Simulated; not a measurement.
ZrO2: do energies and stresses tell the same story?

Level of theory: DFT r2SCAN, scalar-relativistic, plane waves, PAW.

Settings: cutoff 500 eV, Γ-centred mesh 6×6×6 on the computed 12-atom cell, Gaussian smearing of 0.02 eV; no spin polarisation.

Relaxed cell: P2_1/c, a = 5.154 Å, b = 5.226 Å, c = 5.332 Å, α = 90.00°, β = 99.41°, γ = 90.00°, 12 atoms in the primitive cell.

Energies at zero smearing and pressures from the stress tensor, at volumes with shape and atoms relaxed:
```tsv
V (Å³/atom)	E − E(first) (meV/atom)	P (GPa)
11.097	0.00	9.38
11.451	-15.41	4.65
11.806	-20.67	0.00
12.160	-14.53	-5.54
12.514	3.14	-10.19
```

Question: Check P = −dE/dV between neighbouring volumes, and get the bulk modulus from the pressures alone.

Answer: With 1 eV/Å³ = 160.2 GPa:
```csv
middle V (Å³/atom),−ΔE/ΔV (GPa),mean P (GPa)
11.274,6.972,7.014
11.629,2.379,2.324
11.983,-2.779,-2.770
12.337,-7.990,-7.864
```

The two differ by 0.13 GPa at most. The mean of two end pressures misses the average over a step by about ΔV² P″/12, up to 0.22 GPa here; with that taken off 0.10 GPa remains, from the finite cutoff, the mesh or the relaxation's tolerance. Around V = 11.806 Å³/atom, the two neighbours give B = −V ΔP/ΔV = 11.806 × 10.19 / 0.708 = 169.8 GPa, against B0 = 169.1 GPa from the Birch–Murnaghan fit of the energies, which describes these points poorly (B0' = -3.0).

Wall-clock times with 12 atoms in the input, where recorded: r2SCAN fixed-volume relaxation (5 runs), 68 s to 5.5 min each on 4 threads; r2SCAN single point, 3.4 min on 2 threads; r2SCAN cell relaxation, 5.3 min on 2 threads. They ran on various Arm Neoverse and Intel Xeon processors. Each time covers all that its run computed. The hosts were shared, so the times are rough. The program was a development build.
